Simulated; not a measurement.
Density of states of In3Ga (Fm-3m, a = 7.331 Å, b = 7.331 Å, c = 7.331 Å, α = 90.00°, β = 90.00°, γ = 90.00°), in states per eV and primitive cell, averaged over bins of 0.3 eV. Method: DFT r2SCAN, scalar-relativistic, plane waves, PAW.

Cutoff 500 eV; k points 10×10×10 on the computed 4-atom cell (Γ-centred); Gaussian smearing, width 0.10 eV; no spin polarisation.

The cell is relaxed at this level. The states (both spins) are summed by tetrahedra on a 15×15×15 mesh at the self-consistent density. Energies are bin centres; the table starts no lower than −8 eV and ends at 6 eV, or lower where the solved bands end.

It is a metal at this level.

```tsv
E − E_F (eV)	total	In 5p	In 5s	Ga 4p	Ga 4s
-7.90	0.87	0.38	0.24	0.08	0.15
-7.60	0.86	0.37	0.24	0.09	0.15
-7.30	1.01	0.44	0.27	0.11	0.18
-7.00	0.86	0.36	0.25	0.10	0.14
-6.70	1.07	0.42	0.35	0.16	0.12
-6.40	1.09	0.43	0.33	0.15	0.16
-6.10	1.14	0.44	0.36	0.16	0.16
-5.80	1.18	0.45	0.38	0.17	0.17
-5.50	1.22	0.45	0.41	0.17	0.18
-5.20	1.30	0.46	0.45	0.17	0.20
-4.90	1.34	0.46	0.48	0.17	0.21
-4.60	1.42	0.45	0.55	0.17	0.23
-4.30	1.58	0.45	0.68	0.17	0.26
-4.00	1.62	0.42	0.76	0.15	0.27
-3.70	1.43	0.36	0.67	0.12	0.26
-3.40	1.33	0.36	0.61	0.11	0.24
-3.10	1.34	0.45	0.54	0.13	0.20
-2.80	1.17	0.53	0.38	0.16	0.08
-2.50	1.23	0.60	0.35	0.19	0.07
-2.20	1.30	0.67	0.32	0.21	0.08
-1.90	1.42	0.77	0.28	0.25	0.09
-1.60	1.75	0.99	0.31	0.31	0.12
-1.30	1.87	1.04	0.34	0.32	0.14
-1.00	1.51	0.78	0.32	0.28	0.10
-0.70	1.77	0.82	0.43	0.37	0.10
-0.40	1.82	0.86	0.42	0.39	0.11
-0.10	1.63	0.79	0.37	0.33	0.10
0.20	1.65	0.79	0.33	0.38	0.09
0.50	2.02	0.98	0.42	0.47	0.09
0.80	1.78	0.92	0.33	0.41	0.07
1.10	2.04	1.08	0.34	0.47	0.08
1.40	2.13	1.12	0.36	0.48	0.09
1.70	1.96	1.08	0.29	0.46	0.06
2.00	2.10	1.19	0.27	0.49	0.06
2.30	2.14	1.16	0.34	0.47	0.08
2.60	1.93	1.05	0.28	0.45	0.06
2.90	2.03	1.17	0.23	0.48	0.05
3.20	1.85	1.06	0.21	0.44	0.05
3.50	2.10	1.13	0.31	0.48	0.07
3.80	2.17	1.21	0.27	0.51	0.06
4.10	1.95	1.09	0.23	0.47	0.05
4.40	1.96	1.10	0.21	0.48	0.04
4.70	2.72	1.50	0.32	0.62	0.07
5.00	1.63	1.00	0.14	0.34	0.03
5.30	1.63	0.96	0.15	0.33	0.03
5.60	2.56	1.45	0.25	0.56	0.05
```

The columns after the total are the Löwdin projections on the occupied valence shells of the potentials. The rest of the total lies in shells that are empty in the free atom, which aren't projected, and between the atoms.

Whether In3Ga exists in this form wasn't checked.

Cost: 1 run of about 1.1 core-minutes, on Arm Neoverse V2 (shared hosts).